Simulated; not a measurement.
**Cs2LiYCl6 — Cl-35 NMR of the central transition**

Cell: a structure deposited in the COD, its atoms then relaxed with PBE in this cell.

Space group Fm-3m (No. 225); a = 10.4857 Å.

| site | Wyckoff | site symmetry | x | y | z |
| --- | --- | --- | --- | --- | --- |
| Cs | 8c | -43m | 0.2500 | 0.2500 | 0.2500 |
| Li | 4b | m-3m | 0.5000 | 0.5000 | 0.5000 |
| Y | 4a | m-3m | 0.0000 | 0.0000 | 0.0000 |
| Cl | 24e | 4m.m | 0.2512 | 0.5000 | 0.5000 |

One atom of each set is listed; the run and its k-mesh use a cell of 10 atoms with edges of 7.41, 7.41, 7.41 Å.

Level of theory: DFT, PBE, plane waves and PAW, scalar-relativistic, 420 eV cutoff, Γ-centred 5×5×5 k-points, Fermi–Dirac smearing 0.02 eV.

Cl-35 has I = 3/2 and Q = -81.12 mb (Pyykkö 2018); at 11.7 T its Larmor frequency is ν₀ = 48.9 MHz. Only the quadrupole interaction is simulated: positions count from each site's isotropic chemical shift, and shift anisotropy, dipolar and J coupling are left out.

Simulated pattern of one Cl site (static powder, Gaussian broadening 10 kHz):

(offset (kHz), height): (-178.9, 0), (-171.6, 7), (-164.2, 68), (-156.9, 100), (-149.5, 68), (-142.2, 52), (-134.8, 44), (-127.5, 40), (-120.1, 36), (-112.7, 34), (-105.4, 32), (-98.0, 31), (-90.7, 30), (-83.3, 29), (-76.0, 28), (-68.6, 27), (-61.3, 27), (-53.9, 26), (-46.5, 26), (-39.2, 26), (-31.8, 25), (-24.5, 25), (-17.1, 25), (-9.8, 25), (-2.4, 24), (4.9, 20), (12.3, 20), (19.7, 21), (27.0, 22), (34.4, 23), (41.7, 24), (49.1, 26), (56.4, 28), (63.8, 31), (71.1, 36), (78.5, 47), (85.9, 71), (93.2, 48), (100.6, 5), (107.9, 0)

Problem. Which |C_Q| and η does the pattern imply?

Solution. The pattern spans 254 kHz before broadening and its centre of gravity is at -48.7 kHz, which fixes P_Q; the places of the horns and steps fix η. That gives P_Q = 9.76 MHz, |C_Q| = 9.76 MHz and η = 0.00. The sign of C_Q can't be read from the pattern.

An axis of threefold or higher order runs through Cl, so V_zz lies along it and η is zero.

Without spin–orbit coupling (the program notes it for Y) the gradients can shift by some per cent, and by up to a factor of two, as the program warns.

Run time: a run of the calculation behind this (10 atoms in its input) took 22 s on one thread of Arm Neoverse V2. Command: `dft run input.yaml --threads 1 --pin off --max-ram 2560MiB --backend cpu --events-out ev --progress --plain --runs-dir out`. The host was shared with other jobs. The program was a development build.
